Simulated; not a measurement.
## Gradients around a point defect in GaP with Si replacing Ga

Defect: Si replacing Ga, cell charge +1, 54 atoms; a supercell of GaP (zinc blende type, F-43m) built from a COD entry, with the ions relaxed around the defect (PBE).

Space group F-43m (No. 216); a = 16.3515 Å.

```csv
site,Wyckoff,site symmetry,x,y,z
Si,4a,-43m,0.0000,0.0000,0.0000
Ga2,48h,..m,0.1669,0.0017,0.1669
Ga5,16e,.3m,0.3336,0.8336,0.1664
Ga9,16e,.3m,0.6669,0.6669,0.3331
Ga15,24f,2.mm,0.5000,0.6661,0.5000
P28,16e,.3m,0.0810,0.9190,0.0810
P29,24g,2.mm,0.2500,0.9164,0.2500
P33,48h,..m,0.5832,0.7494,0.4168
P41,16e,.3m,0.4167,0.5833,0.4167
P54,4c,-43m,0.7500,0.2500,0.7500
```

One atom of each set is listed; the run and its k-mesh use a cell of 54 atoms with edges of 11.56, 11.56, 11.56 Å.

All values are calculated (DFT, PBE, plane waves and PAW (field gradients read without the response of the frozen cores, which leaves them typically 4 to 6 % off), scalar-relativistic, 420 eV cutoff, Γ-centred 3×3×3 k-points, Fermi–Dirac smearing 0.01 eV, cell charge +1), not measured.

Conventions: |V_zz| ≥ |V_yy| ≥ |V_xx|, η = (V_xx − V_yy)/V_zz, C_Q = eQV_zz/h.

Moments used: Q(69Ga) = 171.0 mb. A dash for C_Q marks nuclei without such a moment.

(1) What gradients do the nuclei at and around the defect feel?

Results:

(1) The run is not spin-polarised.

```json
{"site": "Si", "atoms alike": "1", "distance (Å)": "0.00", "to the next image (Å)": "11.56", "V_zz (10²¹ V/m²)": "0.00", "η": "–", "C_Q (MHz)": "–"}
{"site": "P28", "atoms alike": "4", "distance (Å)": "2.29", "to the next image (Å)": "9.78", "V_zz (10²¹ V/m²)": "3.65", "η": "0.00", "C_Q (MHz)": "–"}
{"site": "Ga2", "atoms alike": "12", "distance (Å)": "3.86", "to the next image (Å)": "7.70", "V_zz (10²¹ V/m²)": "2.31", "η": "0.59", "C_Q (MHz)": "9.56"}
{"site": "P33", "atoms alike": "12", "distance (Å)": "4.53", "to the next image (Å)": "8.06", "V_zz (10²¹ V/m²)": "-0.22", "η": "0.76", "C_Q (MHz)": "–"}
{"site": "Ga15", "atoms alike": "6", "distance (Å)": "5.46", "to the next image (Å)": "8.62", "V_zz (10²¹ V/m²)": "-0.36", "η": "0.86", "C_Q (MHz)": "-1.47"}
{"site": "P29", "atoms alike": "6", "distance (Å)": "5.94", "to the next image (Å)": "5.94", "V_zz (10²¹ V/m²)": "0.93", "η": "0.41", "C_Q (MHz)": "–"}
{"site": "Ga9", "atoms alike": "4", "distance (Å)": "6.68", "to the next image (Å)": "6.68", "V_zz (10²¹ V/m²)": "-0.27", "η": "0.00", "C_Q (MHz)": "-1.12"}
{"site": "Ga5", "atoms alike": "4", "distance (Å)": "6.68", "to the next image (Å)": "6.68", "V_zz (10²¹ V/m²)": "-0.32", "η": "0.00", "C_Q (MHz)": "-1.32"}
{"site": "P54", "atoms alike": "1", "distance (Å)": "7.08", "to the next image (Å)": "7.08", "V_zz (10²¹ V/m²)": "0.00", "η": "–", "C_Q (MHz)": "–"}
{"site": "P41", "atoms alike": "4", "distance (Å)": "7.08", "to the next image (Å)": "7.08", "V_zz (10²¹ V/m²)": "0.011", "η": "0.00", "C_Q (MHz)": "–"}
```

In the pure host every site is cubic and has no gradient, so all of these come from the defect and its images; values under about 0.05 can also be noise of the relaxation.

The impurity has 4 P at 2.29 Å.

The defect repeats with the cell of 54 atoms, so it feels its images. P29, Ga9, Ga5, P54 and P41 lie about as near to a second image as to the first, so V_zz and η there (zeros too) aren't those beside a lone defect. The relaxation keeps the site symmetry -43m of the start, so the impurity can't leave its site; a start off the site could end lower. A uniform background compensates the cell's charge. Where η is near 1 the sign of V_zz means little.

Cost: the run behind this (54 atoms in its input) took 94 s of wall time on 4 threads of Intel Xeon 6975P-C (Granite Rapids), with a peak memory of 6.3 GiB. The command was `dft run input.yaml --threads 4 --pin off --max-ram 8192MiB --backend cpu --events-out ev --progress --plain --runs-dir out`. The machine was shared, so the time is rough. The program was a development build.
